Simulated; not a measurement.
Space group R-3m:H (No. 166). a = 3.084 Å, b = 3.084 Å, c = 14.482 Å, α = 90.00°, β = 90.00°, γ = 120.00°
```csv
atom,site,symmetry,x,y,z
Ti,6c,3m,0.3333,0.6667,0.9120
C,3b,-3m,0.6667,0.3333,0.8333
```

Equation of state of this Ti2C structure (not necessarily the ground state), with shape and atoms relaxed at each volume where symmetry leaves them free. It has no gap at any of these volumes. Computed with an electronic-structure code, DFT PBE, scalar-relativistic, plane waves, PAW.

Settings: cutoff 420 eV, Γ-centred mesh 18×18×18 on the computed 3-atom cell, Gaussian smearing of 0.10 eV; no spin polarisation.

```json
{"V (Å³/atom)": "11.660", "E − E(largest V) (meV/atom)": "54.99", "P (GPa)": "22.97"}
{"V (Å³/atom)": "12.057", "E − E(largest V) (meV/atom)": "7.35", "P (GPa)": "15.70"}
{"V (Å³/atom)": "12.455", "E − E(largest V) (meV/atom)": "-23.64", "P (GPa)": "9.55"}
{"V (Å³/atom)": "12.852", "E − E(largest V) (meV/atom)": "-40.61", "P (GPa)": "4.37"}
{"V (Å³/atom)": "13.250", "E − E(largest V) (meV/atom)": "-45.79", "P (GPa)": "0.03"}
{"V (Å³/atom)": "13.647", "E − E(largest V) (meV/atom)": "-41.05", "P (GPa)": "-3.67"}
{"V (Å³/atom)": "14.045", "E − E(largest V) (meV/atom)": "-27.98", "P (GPa)": "-6.74"}
{"V (Å³/atom)": "14.575", "E − E(largest V) (meV/atom)": "0.00", "P (GPa)": "-10.03"}
```

Problem. Fit a third-order Birch–Murnaghan equation to E(V).

Solution. V0 = 13.25 Å³/atom, B0 = 133 GPa, B0' = 4.8.

Wall-clock times with 3 atoms in the input, where recorded: PBE cell relaxation, 68 s on one thread of Intel Xeon 6975P-C (Granite Rapids); PBE fixed-volume relaxation (7 runs), 92 s to 2.4 min each on one thread of Intel Xeon Platinum 8259CL (Skylake/Cascade Lake). Each time covers all that its run computed. The hosts were shared, so the times are rough. The program was a development build.
